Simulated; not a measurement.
# GeP: relaxation and set-up runs

Aim: relax GeP, then run the references that a scan would need.

Program: an electronic-structure code. Level of theory: DFT PBE, scalar-relativistic, plane waves, PAW. These are calculated values, not measurements.

1 further run of the same task is left out (it didn't finish).

### 1 The system as given

Symmetry: I4mm, No. 107, tetragonal system. Conventional cell: a = 3.544 Å, b = 3.544 Å, c = 5.581 Å, α = 90.00°, β = 90.00°, γ = 90.00°. Around Ge (site symmetry 4mm) lie 5 P at 2.38 to 2.54 Å. P (site symmetry 4mm) is surrounded by 5 Ge at 2.38 to 2.54 Å.

As a file:

```
CELL_PARAMETERS angstrom
-1.77200 1.77200 2.79050
1.77200 -1.77200 2.79050
1.77200 1.77200 -2.79050
ATOMIC_POSITIONS crystal
Ge 0.00000 0.00000 0.00000
P 0.42700 0.42700 0.00000
```

The structure comes from the Crystallography Open Database.

### 2 Probe: one point at the start

input.yaml reads:

```yaml
crystal:
  lattice:
    - [-1.772, 1.772, 2.7905]
    - [1.772, -1.772, 2.7905]
    - [1.772, 1.772, -2.7905]
  atoms:
    - { symbol: Ge, position: [0.0, 0.0, 0.0] }
    - { symbol: P, position: [0.427, 0.427, 0.0] }
basis:
  ecutwfc: 420
kpoints:
  mp_grid: { grid: [8, 8, 8] }
hamiltonian:
  xc: pbe
scf:
  occupations: { method: gaussian, width: 0.1 }
output:
  forces: true
  stress: true
  eigenvalues: true
```

Command:

```bash
$ dft run input.yaml --threads 1 --pin off --max-ram 2048MiB --backend cpu --events-out ev --progress --plain --runs-dir out
```

The program printed, cut to the lines that bear on the results:

```text
Warning: RAYON_NUM_THREADS=1 ignored (pool sized by the plan → 1); use --threads N
[...]
Pseudopotentials: kind: paw
Pseudopotential: Ge, paw, valence charge 14, recommended cutoff 420 eV (normal), Ge.paw
Pseudopotential: P, paw, valence charge 5, recommended cutoff 420 eV (normal), P.paw
Functional definition: PBE
[...]
Crystal: 2 atoms, lattice volume = 35.049 Å³
Basis set: ecut = 420 eV, 673 PW (Γ), exchange–correlation on 54×54×54 points (8 copies of the dense FFT grid, shifted against one another)
Bands: 14, of which v1, the nominal top of the filled ones, is band 10 counted from 1 (9 counted from 0)
Symmetry: 8 space group operations
Space group: I4mm (ITA 107), of the structure as read, at distance tolerance 3.3e-5 Å
k-points: 59 of 512 (time reversal used)
[...]
SCF iter   1: F=—  HF=-5050.554209 eV  |F-HF|=—  |Δ(HF+E_count)|=         —  Δρ=1.20e-3  dr2=3.12e-4  ethr=1.77e-3  ⟨swp⟩=5.9  Hψ=5016  notcnv=0
[...]
SCF iter   6: F=-5050.553770 eV  HF=-5050.553770 eV  |F-HF|=1.61e-8  |Δ(HF+E_count)|=   3.72e-7  Δρ=1.31e-5  dr2=4.11e-8  ethr=5.26e-10  ⟨swp⟩=5.4  Hψ=4330  notcnv=0
[...]
SCF converged after 6 iterations
Free energy (F): -5050.553770 eV
[...]
E sigma→0 (E₀):  -5050.551809 eV
Entropy (-TS):   -0.003922 eV (-1.961 meV/atom)
Fermi energy:    10.199278 eV
[...]
--- Forces (eV/Å), atoms counted from 1 ---
  atom   1  Ge    -0.00000000    -0.00000000     0.03237145
  atom   2  P      0.00000000    -0.00000000    -0.03236829
[...]
--- Stress (GPa, compression-positive) ---
        2.535022       0.000000      -0.000000
        0.000000       2.535022       0.000000
       -0.000000      -0.000000       3.994873
  P = ⅓ Tr σ = 3.0216 GPa (30.216 kbar)
--- Band table (eV; the first three rows and the last of 59) ---
  k-point 0: bands = ["-14.5701", "-14.5647", "-14.5630", "-14.5500", "-14.5500", "-4.2916", "8.8712", "8.8712", "8.9768", "9.3246", "14.2095", "14.9258", "14.9258", "15.6056"]
[...]
```

Wall time 2.4 s (1 thread of Arm Neoverse V2, shared host); peak memory 0.31 GiB.

Read-out: pressure 3.0 GPa, largest force 0.03 eV/Å, gap on this mesh none (metal). By this gap the next run takes a mesh of 16×16×16.

### 3 Full relaxation

input.yaml: that of step 2 with these lines changed.

```diff
@@ -11,3 +11,3 @@
 kpoints:
-  mp_grid: { grid: [8, 8, 8] }
+  mp_grid: { grid: [16, 16, 16] }
 hamiltonian:
@@ -20 +20,10 @@
   eigenvalues: true
+  write_density: true
+  write_potential: true
+  elf: true
+  volumetric_format: npy
+relax:
+  adjacent_minimum: "off"
+  f_tol: 0.005
+  max_steps: 80
+  cell: { stress_tol: 0.05 }
```

Command:

```bash
$ dft run input.yaml --threads 1 --pin off --max-ram 2048MiB --backend cpu --events-out ev --progress --plain --runs-dir out
```

The program printed:

```text
Warning: RAYON_NUM_THREADS=1 ignored (pool sized by the plan → 1); use --threads N
Engine: dft, aarch64-unknown-linux-gnu
Pseudopotentials: kind: paw
Pseudopotential: Ge, paw, valence charge 14, recommended cutoff 420 eV (normal), Ge.paw
Pseudopotential: P, paw, valence charge 5, recommended cutoff 420 eV (normal), P.paw
Functional definition: PBE
  parameter kappa = 0.804
  parameter beta = 0.06672455060314922
  exchange = pbe_x(kappa = kappa, mu = beta*pi^2/3)
  correlation = pbe_c(beta = beta)
Crystal: 2 atoms, lattice volume = 35.049 Å³
Basis set: ecut = 420 eV, 673 PW (Γ), exchange–correlation on 54×54×54 points (8 copies of the dense FFT grid, shifted against one another)
Bands: 14, of which v1, the nominal top of the filled ones, is band 10 counted from 1 (9 counted from 0)
Symmetry: 8 space group operations
Space group: I4mm (ITA 107), of the structure as read, at distance tolerance 3.3e-5 Å
k-points: 349 of 4096 (time reversal used)
Non-local potential: Ge, projectors of the file, l = 0: 2, l = 1: 2, l = 2: 3, l = 3: 1
Non-local potential: P, projectors of the file, l = 0: 2, l = 1: 2, l = 2: 2
PAW form: soft (Blöchl's): semilocal exchange-correlation on the pseudo side does not see the compensation charge
PAW one-centre angular grid: Ge, 590 points (default); XC on 64 Gauss nodes
PAW one-centre angular grid: P, 110 points (default); XC on 64 Gauss nodes
Initial density: superposition of atomic densities (neutral atoms: chi_scale 0, normalization atom), corrected by the library's trained network
Initial wavefunctions: pseudopotential atomic-orbital guess
Functional: x = pbe(κ = 0.804, μ = 0.2195149727645171), c = pbe(β = 0.06672455060314922)
SCF iter   1: F=—  HF=-5050.574876 eV  |F-HF|=—  |Δ(HF+E_count)|=         —  Δρ=1.12e-3  dr2=2.35e-4  ethr=1.77e-3  ⟨swp⟩=6.0  Hψ=29744  notcnv=0
preconditioner: auto → Kerker (q_TF=auto, 2.464 Å⁻¹)  [metal: Δε(μ)=0.018 eV  Ē_g=20.841 eV  σ=0.100 eV  W_gap=0.10  n_scr=10 (ndim 8)  ℏωp=27.3 eV  f_vac=0.000  D(μ)=0.45/eV (n_scr^D=0)]
SCF iter   2: F=—  HF=-5050.574413 eV  |F-HF|=—  |Δ(HF+E_count)|=   4.63e-4  Δρ=7.92e-4  dr2=1.49e-4  ethr=1.24e-6  ⟨swp⟩=2.7  Hψ=11565  notcnv=0  defer=2
SCF iter   3: F=—  HF=-5050.574465 eV  |F-HF|=—  |Δ(HF+E_count)|=   5.15e-5  Δρ=3.21e-4  dr2=3.10e-5  ethr=7.84e-7  ⟨swp⟩=2.6  Hψ=7687  notcnv=0  defer=2
SCF iter   4: F=—  HF=-5050.574474 eV  |F-HF|=—  |Δ(HF+E_count)|=   9.48e-6  Δρ=1.54e-4  dr2=4.89e-6  ethr=1.63e-7  ⟨swp⟩=2.0  Hψ=6425  notcnv=0  defer=2
SCF iter   5: F=—  HF=-5050.574473 eV  |F-HF|=—  |Δ(HF+E_count)|=   5.53e-7  Δρ=8.21e-5  dr2=1.20e-6  ethr=2.57e-8  ⟨swp⟩=1.8  Hψ=5445  notcnv=0  defer=2
SCF iter   6: F=-5050.574473 eV  HF=-5050.574473 eV  |F-HF|=5.40e-8  |Δ(HF+E_count)|=   3.33e-7  Δρ=1.82e-5  dr2=7.38e-8  ethr=5.26e-10  ⟨swp⟩=10.4  Hψ=36856  notcnv=0
SCF 1 converged in 6 iterations: F = -5050.574473 eV  dr2 = 7.38e-8
relax step   1: F+E_penalty+E_count = -5050.57447305 eV  Δ(F+E_penalty+E_count) = +0.000e0 eV  max|allowed force component| = 7.455e-3 eV/Å  Δτ_max = 0.0000 Å  P = +3.059 GPa  Ω = 35.049 Å³  (6 SCF iters, dr2 threshold 1.00e-7 eV, accepted)
Crystal: 2 atoms, lattice volume = 36.481 Å³
Basis set: ecut = 420 eV, 713 PW (Γ), exchange–correlation on 54×54×54 points (8 copies of the dense FFT grid, shifted against one another)
Initial density: handed on by an earlier stage of this run
Initial wavefunctions: those handed on with the density
iter 1 solved again at ethr=9.36e-6 eV; its pass at ethr=3.10e-3 eV (dr2=1.78e-3 eV) is discarded
SCF iter   1: F=—  HF=-5050.590287 eV  |F-HF|=—  |Δ(HF+E_count)|=         —  Δρ=2.57e-3  dr2=1.86e-3  ethr=9.36e-6  ⟨swp⟩=1.9  Hψ=37689  notcnv=0
preconditioner: auto → Kerker (q_TF=auto, 2.447 Å⁻¹)  [metal: Δε(μ)=0.004 eV  Ē_g=20.701 eV  σ=0.100 eV  W_gap=0.02  n_scr=10 (ndim 8)  ℏωp=26.8 eV  f_vac=0.000  D(μ)=0.54/eV (n_scr^D=0)]
SCF iter   2: F=—  HF=-5050.590059 eV  |F-HF|=—  |Δ(HF+E_count)|=   2.28e-4  Δρ=1.52e-3  dr2=6.94e-4  ethr=9.36e-6  ⟨swp⟩=1.2  Hψ=4942  notcnv=0
SCF iter   3: F=—  HF=-5050.589985 eV  |F-HF|=—  |Δ(HF+E_count)|=   7.43e-5  Δρ=2.22e-4  dr2=1.89e-5  ethr=3.66e-6  ⟨swp⟩=2.0  Hψ=6479  notcnv=0
SCF iter   4: F=—  HF=-5050.589987 eV  |F-HF|=—  |Δ(HF+E_count)|=   2.26e-6  Δρ=1.05e-4  dr2=4.02e-6  ethr=9.94e-8  ⟨swp⟩=2.0  Hψ=8286  notcnv=0
SCF iter   5: F=—  HF=-5050.589987 eV  |F-HF|=—  |Δ(HF+E_count)|=   1.18e-7  Δρ=3.89e-5  dr2=5.60e-7  ethr=2.12e-8  ⟨swp⟩=2.0  Hψ=8216  notcnv=0
SCF iter   6: F=-5050.589987 eV  HF=-5050.589987 eV  |F-HF|=2.02e-9  |Δ(HF+E_count)|=   3.25e-7  Δρ=6.09e-6  dr2=1.47e-8  ethr=1.05e-9  ⟨swp⟩=10.9  Hψ=34406  notcnv=0
SCF 2 converged in 6 iterations: F = -5050.589987 eV  dr2 = 1.47e-8
relax step   2: F+E_penalty+E_count = -5050.58998749 eV  Δ(F+E_penalty+E_count) = -1.551e-2 eV  max|allowed force component| = 8.404e-2 eV/Å  Δτ_max = 0.0290 Å  P = +0.369 GPa  Ω = 36.481 Å³  energy of the carried Pulay correction = -2.807e-4 eV  (6 SCF iters, dr2 threshold 2.00e-7 eV, accepted)
Crystal: 2 atoms, lattice volume = 36.515 Å³
iter 1 solved again at ethr=5.55e-7 eV; its pass at ethr=3.10e-3 eV (dr2=1.05e-4 eV) is discarded
SCF iter   1: F=—  HF=-5050.591013 eV  |F-HF|=—  |Δ(HF+E_count)|=         —  Δρ=6.70e-4  dr2=1.38e-4  ethr=5.55e-7  ⟨swp⟩=2.9  Hψ=34247  notcnv=0
preconditioner: auto → Kerker (q_TF=auto, 2.447 Å⁻¹)  [metal: Δε(μ)=0.008 eV  Ē_g=20.672 eV  σ=0.100 eV  W_gap=0.05  n_scr=10 (ndim 8)  ℏωp=26.8 eV  f_vac=0.000  D(μ)=0.53/eV (n_scr^D=0)]
SCF iter   2: F=—  HF=-5050.590990 eV  |F-HF|=—  |Δ(HF+E_count)|=   2.32e-5  Δρ=4.05e-4  dr2=5.99e-5  ethr=5.55e-7  ⟨swp⟩=1.1  Hψ=4936  notcnv=0
SCF iter   3: F=—  HF=-5050.590972 eV  |F-HF|=—  |Δ(HF+E_count)|=   1.86e-5  Δρ=7.27e-5  dr2=2.04e-6  ethr=3.15e-7  ⟨swp⟩=2.3  Hψ=6398  notcnv=0
SCF iter   4: F=—  HF=-5050.590971 eV  |F-HF|=—  |Δ(HF+E_count)|=   4.68e-7  Δρ=3.95e-5  dr2=4.93e-7  ethr=1.07e-8  ⟨swp⟩=2.0  Hψ=8194  notcnv=0
SCF iter   5: F=-5050.590971 eV  HF=-5050.590971 eV  |F-HF|=2.42e-8  |Δ(HF+E_count)|=   7.73e-8  Δρ=1.11e-5  dr2=3.60e-8  ethr=1.05e-9  ⟨swp⟩=10.8  Hψ=34430  notcnv=0
SCF 3 converged in 5 iterations: F = -5050.590971 eV  dr2 = 3.60e-8
relax step   3: F+E_penalty+E_count = -5050.59097121 eV  Δ(F+E_penalty+E_count) = -9.837e-4 eV  max|allowed force component| = 2.404e-2 eV/Å  Δτ_max = 0.0074 Å  P = +0.046 GPa  Ω = 36.515 Å³  energy of the carried Pulay correction = -2.871e-4 eV  (5 SCF iters, dr2 threshold 2.00e-7 eV, accepted)
iter 1 solved again at ethr=1.28e-8 eV; its pass at ethr=3.10e-3 eV (dr2=2.43e-6 eV) is discarded
SCF iter   1: F=—  HF=-5050.591008 eV  |F-HF|=—  |Δ(HF+E_count)|=         —  Δρ=1.02e-4  dr2=2.50e-6  ethr=1.28e-8  ⟨swp⟩=3.7  Hψ=34669  notcnv=0
preconditioner: auto → Kerker (q_TF=auto, 2.447 Å⁻¹)  [metal: Δε(μ)=0.013 eV  Ē_g=20.674 eV  σ=0.100 eV  W_gap=0.07  n_scr=10 (ndim 8)  ℏωp=26.8 eV  f_vac=0.000  D(μ)=0.53/eV (n_scr^D=0)]
SCF iter   2: F=—  HF=-5050.591006 eV  |F-HF|=—  |Δ(HF+E_count)|=   1.25e-6  Δρ=6.10e-5  dr2=1.09e-6  ethr=1.28e-8  ⟨swp⟩=1.0  Hψ=4886  notcnv=0
SCF iter   3: F=-5050.591006 eV  HF=-5050.591006 eV  |F-HF|=4.85e-9  |Δ(HF+E_count)|=   1.73e-7  Δρ=9.76e-6  dr2=3.65e-8  ethr=3.54e-10  ⟨swp⟩=8.7  Hψ=35415  notcnv=0
SCF 4 converged in 3 iterations: F = -5050.591006 eV  dr2 = 3.65e-8
  Residual-converged pass: ⟨swp⟩=1.1  Hψ=6319  notcnv=0  max |occ|·‖R‖ = 7.1e-9 eV (tolerance 1.0e-8 eV)  dr2=3.65e-8  dr2_onsite=5.96e-9  max |Δocc| = 5.4e-12
relax step   4: F+E_penalty+E_count = -5050.59100626 eV  Δ(F+E_penalty+E_count) = -3.506e-5 eV  max|allowed force component| = 4.991e-3 eV/Å  Δτ_max = 0.0013 Å  P = +0.012 GPa  Ω = 36.515 Å³  energy of the carried Pulay correction = -2.872e-4 eV  (3 SCF iters, dr2 threshold 6.73e-8 eV, accepted)
Crystal: 2 atoms, lattice volume = 36.520 Å³
iter 1 solved again at ethr=9.63e-10 eV; its pass at ethr=3.10e-3 eV (dr2=1.83e-7 eV) is discarded
SCF iter   1: F=—  HF=-5050.591009 eV  |F-HF|=—  |Δ(HF+E_count)|=         —  Δρ=2.53e-5  dr2=2.25e-7  ethr=9.63e-10  ⟨swp⟩=3.0  Hψ=33449  notcnv=0
SCF iter   2: F=—  HF=-5050.591007 eV  |F-HF|=—  |Δ(HF+E_count)|=   1.05e-6  Δρ=1.60e-5  dr2=9.54e-8  ethr=9.63e-10  ⟨swp⟩=1.0  Hψ=4903  notcnv=0
SCF iter   3: F=—  HF=-5050.591007 eV  |F-HF|=—  |Δ(HF+E_count)|=   1.75e-9  Δρ=3.95e-6  dr2=6.13e-9  ethr=4.39e-11  ⟨swp⟩=6.9  Hψ=34165  notcnv=0
SCF iter   4: F=-5050.591007 eV  HF=-5050.591007 eV  |F-HF|=4.77e-10  |Δ(HF+E_count)|=   3.21e-9  Δρ=1.63e-6  dr2=1.10e-9  ethr=3.23e-11  ⟨swp⟩=7.0  Hψ=23859  notcnv=0
SCF 5 converged in 4 iterations: F = -5050.591007 eV  dr2 = 1.10e-9
relax step   5: F+E_penalty+E_count = -5050.59100749 eV  Δ(F+E_penalty+E_count) = -1.226e-6 eV  max|allowed force component| = 6.400e-5 eV/Å  Δτ_max = 0.0002 Å  P = -0.002 GPa  Ω = 36.520 Å³  energy of the carried Pulay correction = -2.883e-4 eV  (4 SCF iters, dr2 threshold 8.33e-9 eV, accepted)
Initial wavefunctions: pseudopotential atomic-orbital guess (no wavefunctions were taken with the density)
iter 1 solved again at ethr=2.22e-7 eV; its pass at ethr=3.10e-3 eV (dr2=4.22e-5 eV) is discarded
SCF iter   1: F=—  HF=-5050.588108 eV  |F-HF|=—  |Δ(HF+E_count)|=         —  Δρ=1.04e-3  dr2=8.81e-6  ethr=2.22e-7  ⟨swp⟩=3.2  Hψ=42662  notcnv=0
preconditioner: auto → Kerker (q_TF=auto, 2.447 Å⁻¹)  [metal: Δε(μ)=0.013 eV  Ē_g=20.675 eV  σ=0.100 eV  W_gap=0.07  n_scr=10 (ndim 8)  ℏωp=26.8 eV  f_vac=0.000  D(μ)=0.53/eV (n_scr^D=0)]
SCF iter   2: F=—  HF=-5050.590538 eV  |F-HF|=—  |Δ(HF+E_count)|=   2.43e-3  Δρ=5.26e-4  dr2=2.18e-6  ethr=4.64e-8  ⟨swp⟩=2.0  Hψ=6541  notcnv=0
SCF iter   3: F=—  HF=-5050.591364 eV  |F-HF|=—  |Δ(HF+E_count)|=   8.26e-4  Δρ=2.57e-5  dr2=2.02e-8  ethr=1.15e-8  ⟨swp⟩=2.0  Hψ=6450  notcnv=0
SCF iter   4: F=—  HF=-5050.591365 eV  |F-HF|=—  |Δ(HF+E_count)|=   1.85e-6  Δρ=3.89e-6  dr2=4.08e-9  ethr=1.06e-10  ⟨swp⟩=2.0  Hψ=8364  notcnv=0
SCF iter   5: F=—  HF=-5050.591365 eV  |F-HF|=—  |Δ(HF+E_count)|=   1.94e-9  Δρ=1.86e-6  dr2=1.71e-9  ethr=2.15e-11  ⟨swp⟩=2.0  Hψ=7229  notcnv=0
SCF iter   6: F=—  HF=-5050.591365 eV  |F-HF|=—  |Δ(HF+E_count)|=  9.30e-10  Δρ=8.00e-7  dr2=3.78e-10  ethr=9.02e-12  ⟨swp⟩=2.5  Hψ=6552  notcnv=0
SCF iter   7: F=-5050.591365 eV  HF=-5050.591365 eV  |F-HF|=1.82e-12  |Δ(HF+E_count)|=  1.26e-10  Δρ=1.62e-7  dr2=1.62e-11  ethr=1.00e-12  ⟨swp⟩=6.1  Hψ=26393  notcnv=0
SCF 6 converged in 7 iterations: F = -5050.591365 eV  dr2 = 1.62e-11
relax step   6: F+E_penalty+E_count = -5050.59136540 eV  Δ(F+E_penalty+E_count) = -3.579e-4 eV  max|allowed force component| = 2.697e-4 eV/Å  Δτ_max = 0.0000 Å  P = +0.010 GPa  Ω = 36.520 Å³  stress off target by 2.19e-2 GPa  SCF on the basis re-selected at this cell (its energy is not comparable with the rows above)  (7 SCF iters)
basis re-selected at this cell: Δ(F+E_penalty+E_count) = -3.579e-4 eV, ΔP = +0.012 GPa vs the last step (what re-selecting the basis moved, of the pressure what is left beyond the Pulay correction that the steps carried, after the strain that the cell walked since its last selection, with what the two solves' SCF thresholds leave and, on support functions, any second-order correction that the steps lacked; it is no measure of the basis error at this ecutwfc). This SCF's stress stands 2.19e-2 GPa from its target on what of the cell is left free (relax.cell.stress_tol is 5.00e-2 GPa) and its largest allowed force component is 2.70e-4 eV/Å (relax.f_tol is 5.00e-3 eV/Å): within both
SCF converged after 7 iterations
Free energy (F): -5050.591365 eV
Harris-Foulkes:  -5050.591365 eV  (|F-HF|=1.82e-12)
Internal energy: -5050.588726 eV  (E = F + TS)
E sigma→0 (E₀):  -5050.590046 eV
Entropy (-TS):   -0.002639 eV (-1.320 meV/atom)
Fermi energy:    9.613050 eV
--- Per-component energies (eV) ---
  E_band       = -117.663384
  E_kinetic    = 180.569690
  E_local      = -2443.269617  (includes V_loc(G=0)·N_el)
  E_nonlocal   = 450.994329
  E_hartree    = 1068.529606
  E_xc         = -136.927103
  E_vxc        = -125.231303  (∫ρ·V_xc dr)
  E_paw        = -2587.813316  (= ΣΔE_a)
  E_vpaw       = -317.786108  (= ΣTr[D̂ρ^β])
  E_aug_tail   = 0.000329  (compensation charges beyond the density's cutoff)
  E_ewald      = -1582.672644
  E_smearing   = -0.002639  (= −TS)
  E_closure    = -0.000000  (closes the sum)
  Σ components = -5050.591365   (vs F -5050.591365, Δ=0.00e0)
--- Forces (eV/Å), atoms counted from 1 ---
  atom   1  Ge    -0.00000000    -0.00000000     0.00026967
  atom   2  P      0.00000000     0.00000000    -0.00026979
  max |Σ_I F_I| component: 1.15e-7 eV/Å
--- Stress (GPa, compression-positive) ---
        0.004597       0.000000      -0.000000
        0.000000       0.004597      -0.000000
       -0.000000       0.000000       0.021915
  P = ⅓ Tr σ = 0.0104 GPa (0.104 kbar)
--- Band table (eV; the first three rows and the last of 349) ---
  k-point 0: bands = ["-15.1385", "-15.1322", "-15.1319", "-15.1196", "-15.1196", "-4.5617", "8.0815", "8.2973", "8.2973", "8.6897", "13.1425", "14.2149", "14.2149", "15.0026"]
  k-point 1: bands = ["-15.1381", "-15.1325", "-15.1312", "-15.1199", "-15.1192", "-4.4786", "6.9415", "8.0972", "8.5001", "9.5935", "13.1512", "14.0016", "14.1489", "15.3592"]
  k-point 2: bands = ["-15.1373", "-15.1341", "-15.1284", "-15.1207", "-15.1182", "-4.2300", "5.8515", "7.6023", "8.0597", "11.0031", "13.0198", "13.5145", "13.6206", "16.2050"]
  k-point 348: bands = ["-15.1500", "-15.1362", "-15.1283", "-15.1075", "-15.1075", "-1.8551", "1.4914", "6.2921", "6.3820", "6.3820", "12.4540", "18.3992", "18.3992", "18.9231"]
--- Relaxed structure (5 steps of the walk, 5 accepted, 1 SCFs on fresh bases) ---
  F+E_penalty+E_count = -5050.59136540 eV   max|allowed force component| = 2.697e-4 eV/Å   (the final SCF, on the basis selected at the relaxed cell)
  cell:  # Å, volume = 36.5203 Å³
    - [-1.7832817415925308, 1.7832817415925308, 2.8710106596035625]
    - [1.7832817415925308, -1.7832817415925308, 2.8710106596035625]
    - [1.7832817415925308, 1.7832817415925308, -2.8710106596035625]
  atoms:
    - { symbol: Ge, position: [0.003599497580374409, 0.003599497580374409, 6.473224357359925e-35] }
    - { symbol: P, position: [0.4234005024196255, 0.4234005024196255, -2.6600141698445994e-33] }
```

Wall time 1.7 min (1 thread of Arm Neoverse V2, shared host); peak memory 0.5 GiB.

Relaxation path:

```
step  energy from step 1 (eV/cell)  largest force component (eV/Å)  pressure (GPa)  volume (Å³)
   1                        0.0000                          0.0075            3.06        35.05
   2                       -0.0155                          0.0840            0.37        36.48
   3                       -0.0165                          0.0240            0.05        36.51
   4                       -0.0165                          0.0050            0.01        36.51
   5                       -0.0165                          0.0001            0.00        36.52
   6                       -0.0169                          0.0003            0.01        36.52
```

Step 1 is the start. Step 6 repeats the geometry before it on a plane-wave basis chosen anew for that cell, so its energy need not be comparable with the rows above.

Lengths and angles in the start's conventional setting:

|  | before | after | change |
| --- | --- | --- | --- |
| a (Å) | 3.544 | 3.567 | +0.6 % |
| b (Å) | 3.544 | 3.567 | +0.6 % |
| c (Å) | 5.581 | 5.742 | +2.9 % |
| volume (Å³/atom) | 17.52 | 18.26 | +4.2 % |
| shortest distance (Å) | 2.383 | 2.411 | +1.2 % |
| space group (0.01 Å) | I4mm | I4mm | same |

Forces and stress were held to the start's 8 operations: a distortion of lower symmetry was not tested.

The maps below are laid out on this run's own conventional cell (a, b, c = 3.567, 3.567, 5.742 Å).

Density in a lattice plane of the grid's cell (edges 3.57 and 5.74 Å, at 0.000 of the third edge), which holds Ge and P.

Values in e/Å³, 12 rows by 8 columns:
```
 6.07  1.61  0.37  0.16  0.11  0.16  0.37  1.63
 0.37  0.28  0.16  0.10  0.08  0.10  0.16  0.28
 0.12  0.10  0.07  0.05  0.05  0.05  0.07  0.10
 0.14  0.12  0.08  0.06  0.05  0.05  0.08  0.12
 0.48  0.39  0.22  0.11  0.08  0.11  0.22  0.39
 0.46  0.67  0.46  0.19  0.11  0.19  0.46  0.67
 0.05  0.47  0.52  0.20  0.11  0.20  0.52  0.47
 0.65  0.67  0.37  0.13  0.08  0.13  0.37  0.67
 0.65  0.47  0.21  0.08  0.05  0.08  0.21  0.47
 0.60  0.43  0.19  0.08  0.05  0.08  0.19  0.43
 8.33  1.97  0.35  0.12  0.08  0.12  0.35  1.94
56.34  8.37  0.56  0.18  0.11  0.18  0.56  8.37
```
Columns run along the first of these edges and rows up along the second, over one cell in 8 and 12 even steps from the bottom left corner. Atoms in the plane (fractional): Ge at (0.00, 0.00), P at (0.00, 0.42).

ELF in the same plane.

Ten even steps from ' ' (0.00) to '@' (0.88):
```
    ::====--......--====::  
::--======--......--======--
========--::..  ..::--======
======--::..      ..::--====
::::....              ....::
......                  ....
++++==--..          ..--==++
%%%%%%**==::      ::==**%%%%
%%%%@@%%**--..  ..--**%%@@%%
::==%%@@##==::..::==##@@%%==
    ++%%%%++::..::++%%%%++  
    ==%%##==::..::==##%%==  
--==**%%**--..  ..--**%%**==
@@@@@@##++::..  ..::++##@@@@
@@@@%%##==..      ..==##%%@@
%%%%##++--..      ..--++##%%
========--..      ..--======
..::------::..  ..::------::
    ::----::..  ..::----::  
--  ..--==--......--==--..  
```
Columns run along the first of these edges and rows up along the second, over one cell in 14 and 20 even steps from the bottom left corner. Atoms in the plane (fractional): Ge at (0.00, 0.00), P at (0.00, 0.42).

Both are smooth fields of the valence electrons: close to the nuclei they are not physical.

Maxima of ELF outside the ion cores: 0.90 on the P–Ge line, 0.9 Å from P.

(Part 1 of 2 ends here.)
